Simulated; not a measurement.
**Ti on a Li site in LiTaO3**

Computed with DFT PBE, scalar-relativistic, plane waves, PAW. Run with 420 eV cutoff, 2×2×2 k-mesh, shifted by half a step, Gaussian smearing of 0.01 eV, collinear spin.

Host crystal, relaxed:

```
Li Ta O
1.0
     2.59569    1.49862    4.64047
    -2.59569    1.49862    4.64047
     0.00000   -2.99725    4.64047
Li Ta O
2 2 6
Direct
  0.71808 0.71808 0.71808
  0.21808 0.21808 0.21808
  0.00019 0.00019 0.00019
  0.50019 0.50019 0.50019
  0.77382 0.38164 0.13807
  0.88164 0.27382 0.63807
  0.63807 0.88164 0.27382
  0.27382 0.63807 0.88164
  0.38164 0.13807 0.77382
  0.13807 0.77382 0.38164
```

Supercell of 40 atoms, rows in host cell vectors: -1 1 1; 1 -1 1; 1 1 -1. Atoms relax at the host's cell, keeping the symmetry that the supercell leaves at the site. The cell is small, so energies carry finite-size errors of tenths of an eV. The host's Kohn–Sham gap is 3.80 eV. Atoms are taken from and returned to the elements' standard states. Charged cells are corrected for image charges with the computed static dielectric tensor (mean 43.2) and aligned with the host's potential at far atoms (alignment terms reach 0.55 eV; the program doubts the alignment in some charges, where it is up to 0.55 eV). No band-filling term is added, and the Fermi level counts from the host's valence band top.

Spin-orbit coupling is left out, which matters for the bands and energies of heavy elements.

Defect: Ti on a Li site set at (0.718, 0.718, 0.718) of the host cell. Before relaxation its nearest neighbours are 3 O at 2.07 Å, 3 O at 2.31 Å.

| charge | E_f at the valence band top (eV) | over the neutral state (eV) | moment (μB) | largest move (Å) | atoms near the site |
| --- | --- | --- | --- | --- | --- |
| +1 | -1.87 | -3.60 | 2.00 | 0.25 | 3 O at 2.08 Å, 3 O at 2.11 Å, 1 Ta at 2.83 Å |
| 0 | 1.73 | 0.00 | 3.00 | 0.26 | 3 O at 2.13 Å, 3 O at 2.14 Å, 1 Ta at 2.86 Å |
| -1 | 5.45 | 3.72 | 2.00 | 0.37 | 3 O at 2.13 Å, 3 O at 2.16 Å, 1 Ta at 2.70 Å |

Among the charges computed the stable one is +1 at the valence band top, changing to 0 at 3.60 eV, changing to -1 at 3.72 eV. Without the alignment that the program doubts, the level (0/-1) would lie at 4.28 eV, outside the gap, so these runs don't decide whether the defect changes charge there.

Time and hardware: 8 of the runs behind this took 3.3 s to 1.9 min of wall time each (median 22 s), on 1 to 4 threads of Intel Xeon Platinum 8488C (Sapphire Rapids), where recorded. For example: PBE single point, 4.3 s on 4 threads; PBE relaxation (3 runs), 1.8 to 1.9 min each on 4 threads. Launch command of the longest: `dft run input.yaml --threads 4 --pin off --max-ram 10240MiB --backend cpu --events-out ev --progress --plain --runs-dir out`. This isn't a like-for-like benchmark. Some machines were shared with other jobs. The program was a development build.
